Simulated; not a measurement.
Method: DFT PBE, scalar-relativistic, plane waves, PAW. All cells share a 420 eV cutoff and Γ-centred k meshes spaced at most 0.3 Å⁻¹ (0.19 for metals, 2π included).

Temperature and zero-point effects are left out. Larger cells and other orderings weren't all tried, so the list isn't exhaustive. For metals, differences of a few meV/atom aren't resolved. Spin–orbit coupling is left out. No run is spin-polarised.

23 distinct structures were compared, and only named types are asked about.

Q: Which is lower for Os, the beta-tungsten (A15) or the samarium (9R) structure, and by how much?

A: The samarium (9R) structure, by 580 meV/atom. It takes 14.3 Å³/atom against 14.8.

Q: Which is lower for Os, the hcp or the dhcp structure, and by how much?

A: The hcp structure, by 98 meV/atom. It takes 14.3 Å³/atom against 14.3.

Q: Which is lower for Os, the dhcp or the beta-tungsten (A15) structure, and by how much?

A: The dhcp structure, by 527 meV/atom. It takes 14.3 Å³/atom against 14.8.

Run times: 38 of the runs behind this (PBE cell relaxation) took 4.8 s to 7.1 min of wall time each (median 49 s), on 1 to 4 threads of various AMD EPYC, Arm Neoverse and Intel Xeon processors (where recorded). Some hosts were shared with other jobs. The program was a development build.
